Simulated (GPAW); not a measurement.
Write an ASE script for GPAW 26.7.0 that does the following.

- Task: relaxation of cell and atoms
- Functional: PBEsol
- Dispersion: D3(BJ)+ATM
- Potentials or basis: PAW data sets generated in the run's folder for this functional
- Cutoff: 600 eV
- Basis: pw
- k mesh: 8 × 8 × 5
- Occupations: fermi-dirac, width 0.05 eV
- Spin: no spin polarisation
- Maxiter: 150
- Optimizer: BFGS
- Fmax: 0.02 eV/Å
- Max steps: 60
- Convergence: density=1e-05 forces=0.0001

The structure of Ir lies in POSCAR:

```
Ir
1.0
    2.7513778946      0.0000000000      0.0000000000
   -1.3756889473      2.3827631521      0.0000000000
    0.0000000000      0.0000000000      4.4622900000
Ir
2
Direct
    0.3333333333      0.6666666667      0.2500000000
    0.6666666667      0.3333333333      0.7500000000
```

This isn't the form of Ir at room conditions, which is fcc.

The input as run:

run.py

```python
from ase.calculators.mixing import SumCalculator
from ase.filters import FrechetCellFilter
from ase.io import read, write
from ase.optimize import BFGS
from dftd3.ase import DFTD3
from gpaw import GPAW, PW, setup_paths

setup_paths.insert(0, '.')

atoms = read('POSCAR')

calc = GPAW(mode=PW(600),
            xc='PBEsol',
            kpts={'size': (8, 8, 5), 'gamma': True},
            occupations={'name': 'fermi-dirac', 'width': 0.05},
            nbands=28,
            convergence={'density': 1e-05, 'forces': 0.0001},
            maxiter=150,
            txt='gpaw.txt')
atoms.calc = SumCalculator([calc, DFTD3(damping='d3bj', params_tweaks=dict(method='pbesol', atm=True))])
opt = BFGS(FrechetCellFilter(atoms), trajectory='relax.traj', logfile='-')
done = opt.run(fmax=0.02, steps=60)
calc.write('gs.gpw')
write('result.traj', atoms)
print('Converged:', done)
print('Cell:', atoms.cell.cellpar().round(4))
print('Volume:', round(atoms.get_volume(), 4))
print(atoms.get_scaled_positions().round(5))
```

Potentials or basis: PAW data sets generated in the run's folder for this functional, pw.

Command:

```bash
$ gpaw-setup -f PBEsol Ir
$ OMP_NUM_THREADS=1 python run.py
```

It gave:

- Relaxed volume: 13.89 Å³/atom
- Relaxed cell: a = 2.708 Å, b = 2.708 Å, c = 4.375 Å, α = 90.00°, β = 90.00°, γ = 120.00°
- Space group after relaxing (to 0.05 Å): P6_3/mmc (No. 194)
- Energy gained by relaxing: 44.1 meV/atom
- Ionic steps: 6
- Pressure after relaxing: -0.1 GPa
- Band gap on the k mesh: none (metal or under the smearing width)
- Dispersion energy per atom: -0.624 eV

Caveat: the real-space grid changes only in steps as the cell moves; pairwise dispersion overbinds metals, which lowers pressure and volume.

Run time: 72 s on 1 thread of Arm Neoverse V2, with other jobs on the host, peak memory 0.25 GiB.
